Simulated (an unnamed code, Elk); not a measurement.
## Where the states of SbAs lie

```
Sb As
1.0
     2.01275    1.16206    3.61233
    -2.01275    1.16206    3.61233
     0.00000   -2.32412    3.61233
Sb As
1 1
Direct
  0.50000 0.50000 0.50000
  0.00000 0.00000 0.00000
```

The cell is COD entry 9001315, as deposited and not checked against the literature; nothing was relaxed.

No spin–orbit coupling, which matters for the heavy atoms here.

These are results of DFT, PBE, all-electron APW+lo, Dirac cores, scalar-relativistic bands in Elk 11.2.3 with local patches, not measurements.

Numerical set-up: a Γ-centred 10×10×10 k mesh, Fermi–Dirac smearing of 0.0272 eV, R·Kmax = 8 on the mean sphere radius, lmax = 10, no spin polarisation; the unnamed code's LAPW agrees with Elk's plain run of this crystal in finding no gap (where the two part, Elk's levels and gaps are left out).

States per eV and cell, averaged over 0.6 eV, from -5.5 to 3.5 eV, with energies (bin centres) from the Fermi level; empty bins are left out. The partial columns, the largest 3 alone, are parts inside the muffin-tin spheres by angular momentum, or the part between the spheres (interstitial), summed over atoms of an element.

```tsv
E (eV)	total	interstitial	As p	Sb p
-5.3	0.41	0.21	0.09	0.09
-4.8	0.67	0.34	0.16	0.15
-4.2	1.03	0.49	0.26	0.23
-3.6	1.29	0.59	0.34	0.29
-3.0	1.35	0.59	0.38	0.30
-2.4	1.43	0.60	0.42	0.31
-1.9	1.22	0.50	0.37	0.25
-1.3	1.40	0.55	0.44	0.27
-0.7	1.23	0.47	0.35	0.25
-0.1	0.45	0.17	0.11	0.12
0.5	0.72	0.28	0.13	0.23
1.0	1.21	0.44	0.23	0.39
1.6	1.08	0.39	0.25	0.32
2.2	1.00	0.36	0.25	0.27
2.8	1.19	0.50	0.27	0.26
3.3	1.28	0.52	0.32	0.29
```

Question: Which of the resolved shells contributes most within 0.3 eV of the Fermi level?

Answer: Sb p, with 30 % of all states there; As p follows with 19 %.

Wall time with 2 atoms in the input: unnamed code, 32 s on one thread of Intel Xeon Platinum 8488C (Sapphire Rapids). Time covers all that its run computed. Some hosts were shared with other jobs. The unnamed code was a development build.
